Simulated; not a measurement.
## ZrO₂ — quadrupolar parameters

The cell is a Materials Project structure (computed, not necessarily an observed phase).

```cif
data_ZrO2
_symmetry_space_group_name_H-M 'Pbca'
_symmetry_Int_Tables_number 61
_cell_length_a 5.0981
_cell_length_b 10.0931
_cell_length_c 5.2714
_cell_angle_alpha 90.000
_cell_angle_beta 90.000
_cell_angle_gamma 90.000
loop_
_atom_site_label
_atom_site_type_symbol
_atom_site_symmetry_multiplicity
_atom_site_Wyckoff_symbol
_atom_site_fract_x
_atom_site_fract_y
_atom_site_fract_z
Zr Zr 8 c 0.7531 0.3845 0.9659
O9 O 8 c 0.6278 0.2899 0.6253
O17 O 8 c 0.9975 0.4776 0.2612
```

One atom of each set is listed.

Level of theory: DFT, PBE, plane waves and PAW, scalar-relativistic, 420 eV cutoff, Γ-centred 5×3×4 k-points, Fermi–Dirac smearing 0.02 eV.

Conventions: |V_zz| ≥ |V_yy| ≥ |V_xx|, η = (V_xx − V_yy)/V_zz, C_Q = eQV_zz/h.

91Zr: I = 5/2, Q = -176.0 mb; ¹⁷O: I = 5/2, Q = -25.58 mb. Nuclear quadrupole moments: year-2017 set (Pyykkö).

```
site  atoms          first shell  V_zz (10²¹ V/m²)     η  C_Q (MHz)
  Zr      8   7 O at 2.05–2.23 Å              5.01  0.15      -21.3
  O9      8  3 Zr at 2.05–2.19 Å             -2.53  0.57       1.56
 O17      8  4 Zr at 2.16–2.23 Å             -1.30  0.88      0.802
```

Without spin–orbit coupling (the program notes it for Zr) the gradients can shift by some per cent, and by up to a factor of two, as the program warns.

A run of the calculation behind this (24 atoms in its input) took 74 s of wall time on one thread of Arm Neoverse V1. The command was `dft run input.yaml --threads 1 --pin off --max-ram 2560MiB --backend cpu --events-out ev --progress --plain --runs-dir out`. The host was shared, so the time is rough. The program was a development build.
